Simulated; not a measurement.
The system is Li2MnO2.

```
Mn O Li
1.0
     3.19500    0.00000    0.00000
    -1.59750    2.76695    0.00000
     0.00000    0.00000    5.30300
Mn O Li
1 2 2
Cartesian
  0.0000 0.0000 0.0000
  1.5975 0.9223 3.9826
  0.0000 1.8446 1.3204
  0.0000 1.8446 3.2295
  1.5975 0.9223 2.0735
```

| Quantity | Value |
| --- | --- |
| Program | unnamed code |
| Task | single point |
| Functional | PBE |
| Potentials or basis | built-in PAW |
| Cutoff | 420 eV (not typed: the program's choice for these potentials) |
| k mesh | 10 × 10 × 5 |
| Occupations | fermi-dirac, width 0.05 eV |
| Spin | collinear spin, ferromagnetic start |
| Starting moments | [4.0, 0.0, 0.0, 0.0, 0.0] μB |

On this cell: pressure 0.1 GPa; largest force 0.933 eV/Å; net moment 5.00 μB per cell; site moments Mn +4.20; O +0.13; Li +0.01 μB; band gap on the k mesh 1.23 eV, direct.

The same run follows on a disturbed copy (atoms moved at random, drawn with an rms of 0.05 Å):

```
Mn O Li
1.0
     3.19500    0.00000    0.00000
    -1.59750    2.76695    0.00000
     0.00000    0.00000    5.30300
Mn O Li
1 2 2
Cartesian
  0.0016 -0.0071 -0.0415
  1.5668 0.9144 3.9569
  -0.0012 1.8346 1.3185
  0.0236 1.8278 3.2408
  1.5477 0.8835 2.0659
```

Question: What does the disturbed cell give?

Answer: The energy moves by +1.0 meV/atom; pressure 0.1 GPa; largest force 1.074 eV/Å; net moment 5.00 μB per cell; site moments Mn +4.17; O +0.13; Li +0.01 μB; band gap on the k mesh 1.18 eV, indirect (least direct gap 1.23 eV).

Forces in eV/Å, atoms in the order of the input:
```
Mn  -0.027 -0.022  0.411
O    0.138 -0.047  0.121
O   -0.082 -0.053 -0.138
Li  -0.249  0.018  0.652
Li   0.221  0.104 -1.046
```

Stress tensor (GPa, compression positive):
```
 0.37 -0.82  0.13
-0.82  0.61 -0.05
 0.13 -0.05 -0.78
```

Caveats: odd divisions of the mesh miss points on the zone boundary, where band edges often lie, so the gap on the mesh can be too wide; a cell with one magnetic atom can't hold antiferromagnetic order, which such compounds often take.

A k mesh can miss the band edges.

Cost: of two timed runs behind this (PBE single point; inputs of 5 atoms), the shorter took 7.3 s of wall time and the longer 46 s, on 2 threads of Intel Xeon at 2.7 GHz. Launch command: `dft run input.yaml --threads 2 --pin off --max-ram 5120MiB --backend cpu --events-out ev --progress --plain --runs-dir out`. The hosts were shared with other jobs. The program was a development build.
